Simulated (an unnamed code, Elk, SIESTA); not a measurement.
# One calculation of Al, 3 ways

```
Al
1.0
    -1.59122    1.59122    1.59122
     1.59122   -1.59122    1.59122
     1.59122    1.59122   -1.59122
Al
1
Direct
  0.00000 0.00000 0.00000
```

This isn't the form of Al at room conditions, which is fcc.

Alike in all runs: task equation of state; functional LDA; k mesh 12 × 12 × 12; occupations fermi-dirac, width 0.05 eV; no spin polarisation; no spin-orbit coupling. LDA stands for any of its common fits.

```tsv
program and potentials	plane-wave cutoff (eV)	notes	equilibrium volume (Å³/atom)	bulk modulus (GPa)
SIESTA, files PseudoDojo sr-lda-0.4.1-standard, DZP (energy shift 0.003 Ry)	-	atomic basis	16.26	78.2
unnamed code, all-electron LAPW, scalar-relativistic	-	-	16.22	74.0
Elk, all-electron APW+lo, large basis	-	-	16.23	74.0
```

The equilibrium volume spans 16.22 (unnamed code, all-electron LAPW, scalar-relativistic) to 16.26 Å³/atom (SIESTA, files PseudoDojo sr-lda-0.4.1-standard, DZP (energy shift 0.003 Ry)), with all-electron results at 16.22 to 16.23. The bulk modulus spans 74.0 (unnamed code, all-electron LAPW, scalar-relativistic) to 78.2 GPa (SIESTA, files PseudoDojo sr-lda-0.4.1-standard, DZP (energy shift 0.003 Ry)), with all-electron results at 74.0. Rows in atomic bases carry the error of their basis and grid, which can be large. For a metal such a mesh isn't converged, which the comparison doesn't need.

Differences between rows come from potentials, basis sets and numerical settings, since the functional is the same but for its coding. Runs on potential files found faulty are left out.

Wall times: LDA equation of state in the unnamed code, 13 s on one thread of Arm Neoverse V2. The hosts were shared, so the times are rough. The unnamed code was a development build.
